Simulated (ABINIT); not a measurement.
**TaSe2: band structure with BLYP**

The system is TaSe2.

```xyz
3
Lattice="3.5098 0.0000 0.0000 -1.7549 3.0396 0.0000 0.0000 0.0000 6.5996" Properties=species:S:1:pos:R:3 pbc="T T T"
Ta    0.0000    0.0000    0.0000
Se    0.0000    2.0264    1.6275
Se    1.7549    1.0132    4.9721
```

The cell is a database's computed one.

```yaml
Program: ABINIT 10.8.3 (patched build)
Task: band structure
Functional: BLYP
Potentials_or_basis: JTH PAW PBE v2.0
Cutoff: 626 eV
k_mesh: 9 × 9 × 4
Occupations: fermi-dirac, width 0.05 eV
Spin: no spin polarisation
Fine-grid_cutoff: 1224.51 eV
```

| Property | Result |
| --- | --- |
| Pressure | 6.1 GPa |
| Largest force | 0.554 eV/Å |
| Band gap on the k mesh | none (metal or under the smearing width) |
| Valence electrons inside the program's atomic spheres | Ta 10.51; Se 4.05 |

Forces in eV/Å, atoms in the order of the input:
```
Ta   0.000  0.000  0.000
Se   0.000  0.000  0.554
Se   0.000  0.000 -0.554
```

Stress tensor (GPa, compression positive):
```
6.26 0.00 0.00
0.00 6.26 0.00
0.00 0.00 5.75
```

Levels at the corners of the path, in eV from the Fermi level:
```tsv
point	band 8	band 9	band 10	band 11	band 12	band 13	band 14	band 15	band 16	band 17
Γ	-3.25	-3.25	-1.34	-0.18	-0.18	-0.03	0.13	0.13	3.81	3.81
M	-4.37	-3.96	-3.32	-3.01	-1.66	-0.83	1.99	2.50	3.72	4.46
K	-4.76	-4.76	-3.38	-3.38	-3.05	1.22	1.72	1.72	3.54	3.54
Γ	-3.25	-3.25	-1.34	-0.18	-0.18	-0.03	0.13	0.13	3.81	3.81
A	-3.23	-3.23	-3.18	-0.27	-0.27	0.12	0.12	0.70	4.03	4.03
L	-4.76	-3.95	-3.40	-2.15	-1.48	-1.11	1.99	2.49	4.02	4.39
H	-4.81	-4.81	-3.42	-3.24	-3.24	1.23	1.23	1.24	4.41	4.41
A	-3.23	-3.23	-3.18	-0.27	-0.27	0.12	0.12	0.70	4.03	4.03
```

Run time: 2.8 min on 1 thread of Arm Neoverse V1, with other jobs on the host, peak memory 0.19 GiB.

Caveat: the PAW data sets were made with another functional, which shifts forces and pressure a little; spin-orbit coupling is left out, which moves the levels of the heavy elements; this functional lacks dispersion, which binds the layers, so the pressure and a relaxed spacing across them are unreliable.
